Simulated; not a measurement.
This script for the DFT code, driven from Python starts 3 runs on GaAs, space group P6_3mc. What input does the engine get in each?

The script, `xc_gaas.py`:
```python
# -*- coding: utf-8 -*-
"""Functional comparison for GaAs (totals differ with the potentials too)."""

import logging
import sys

import dft as az
import pandas as pd

logging.basicConfig(stream=sys.stdout, format="%(levelname)s %(message)s")
log = logging.getLogger("calc")
log.setLevel(logging.INFO)

cell = (
    az.Lattice.from_parameters(3.99359, 3.99359, 6.586109, alpha=90, beta=90, gamma=120)
    .space_group(186)
    .atom("Ga", [1 / 3, 2 / 3, 0.999984])
    .atom("As", [1 / 3, 2 / 3, 0.374016])
)

base = (
    cell.calculation()
    .pseudopotentials("paw")
    .kpoints(6, 6, 4, center="gamma")
    .occupations(az.OccupationsMethod.FIXED)
    .band_table()
)

rows = []
for value in ["blyp", "lda", "pbe"]:
    r = base.functional(value).run(threads=1, backend="cpu").report
    rows.append((value, r["free_energy_ev"] / len(r["lattice"]["sites"]), r["n_iterations"], r["gap_by_band_count_ev"], r["n_kpoints"]))

table = pd.DataFrame(rows, columns=["functional", "F/atom (eV)", "iterations", "gap by band count (eV)", "k-points"])
print(table.round(5).to_string(index=False))
```

Run 1:
```yaml
crystal:
  lattice:
    a: 3.99359
    b: 3.99359
    c: 6.586109
    alpha: 90.0
    beta: 90.0
    gamma: 120.0
  space_group: 186
  atoms:
    - { symbol: Ga, position: [0.3333333333333333, 0.6666666666666666, 0.999984] }
    - { symbol: As, position: [0.3333333333333333, 0.6666666666666666, 0.374016] }
kpoints:
  mp_grid:
    grid: [6, 6, 4]
    shift: [0.0, 0.0, 0.0]
hamiltonian:
  xc: blyp
  pseudopotentials:
    kind: paw
scf:
  occupations:
    method: fixed
output:
  eigenvalues: true
```

Run 2, against run 1:
```diff
-  xc: blyp
+  xc: lda
```

Run 3, against run 1:
```diff
-  xc: blyp
+  xc: pbe
```

Running `python xc_gaas.py` prints:
```text
DeckWarning: basis.ecutwfc = 420 eV, auto-derived from the records' recommended cutoffs: set by Ga (normal level)
functional  F/atom (eV)  iterations  gap by band count (eV)  k-points
      blyp  -4330.13351           8                 0.30493        21
       lda  -4240.62464           7                 0.23882        21
       pbe  -4319.90436           6                 0.46821        21
```
(Warnings from the package without file and line.)

Notes:
- Semilocal gaps usually lie well under measured ones.
- This cell is a computed structure, which may not be the phase found in nature.
- Levels are Kohn-Sham eigenvalues on this mesh, without spin-orbit coupling.
- Total energies of different functionals can't be compared; pressures, moments and gaps at this one structure can.
- Finished in 19 s on 1 thread of Arm Neoverse V1, with other jobs on the host, peak memory 0.44 GiB.
